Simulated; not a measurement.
Input and command of a calculation (plane waves; scalar-relativistic PAW potentials unless the input names others):

```yaml
crystal:
  lattice:
    - [3.2112931008, 0.0, 0.0]
    - [0.0, 3.2112931008, 0.0]
    - [0.0, 0.0, 25.3828727967]
  atoms:
    - { symbol: Si, position: [0.0, 0.0, 0.295474829] }
    - { symbol: W, position: [0.5, 0.5, 0.3462621576] }
    - { symbol: Si, position: [0.0, 0.0, 0.3970494862] }
    - { symbol: Si, position: [0.5, 0.5, 0.4492126714] }
    - { symbol: W, position: [0.0, 0.0, 0.5] }
    - { symbol: Si, position: [0.5, 0.5, 0.5507873286] }
    - { symbol: Si, position: [0.0, 0.0, 0.6029505138] }
    - { symbol: W, position: [0.5, 0.5, 0.6537378424] }
    - { symbol: Si, position: [0.0, 0.0, 0.704525171] }
basis:
  ecutwfc: 420
kpoints:
  mp_grid: { grid: [11, 11, 1] }
hamiltonian:
  xc: pbe
scf:
  occupations: { method: fermi_dirac, width: 0.3 }
  n_extra_bands: 0
  max_iter: 80
output:
  forces: true
  eigenvalues: true
  stress: true
efield:
  axis: 3
  dipole_correction: true
  ramp_width: 0.04
```

```bash
dft run input.yaml --threads 1 --pin off --max-ram 2560MiB --backend cpu --events-out ev --progress --plain --runs-dir out
```

Will this input run?

The program refuses it, because of too few bands (scf.n_extra_bands: not typed → 0). Also changed, but not at fault: scf.occupations: {"method": "gaussian", "width": 0.1} → {"method": "fermi_dirac", "width": 0.3}. With the sound run's settings it is accepted.

Abridged log:
```
Error: inconsistent input (scf.n_extra_bands, scf.occupations.method): n_bands = 33 leaves no empty band above the 33 bands per channel that the deck's 66 electrons occupy, and the occupations search for the Fermi level (a smearing at a finite width, or tetrahedra): a level found among occupied bands alone can fill a metal as an insulator; raise scf.n_extra_bands until at least 34 bands are solved (omitted, it auto-derives to 47) (see scf.n_extra_bands in the input reference)
```